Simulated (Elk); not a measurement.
The system is KI.

```
I K
1.0
     0.00000    3.53277    3.53277
     3.53277    0.00000    3.53277
     3.53277    3.53277    0.00000
I K
1 1
Direct
  0.50000 0.50000 0.50000
  0.00000 0.00000 0.00000
```

Base run:

| Property | Result |
| --- | --- |
| Program | Elk 11.2.3 (patched build) |
| Functional | LDA |
| Potentials or basis | APW+lo |
| rgkmax | 8 |
| k mesh | 7 × 7 × 7 |
| Occupations | fermi-dirac, width 0.05 eV |
| Spin | no spin polarisation |

Its results: band gap on the k mesh 3.61 eV, direct.

Q: After a change of settings the same cell gave: band gap on the k mesh 3.83 eV, direct. Which change was it?
A. functional from LDA to PBE
B. functional from LDA to TB-mBJ
C. functional from LDA to PBEsol

A: C.

Caveats: spin-orbit coupling is left out, which moves the levels of the heavy elements; some core charge leaks from the spheres.

Time and hardware: 4 timed runs behind this (inputs of 2 atoms) needed 16 to 78 s of wall time each, on 2 threads of Arm Neoverse V1. The hosts were shared, so the times are rough.
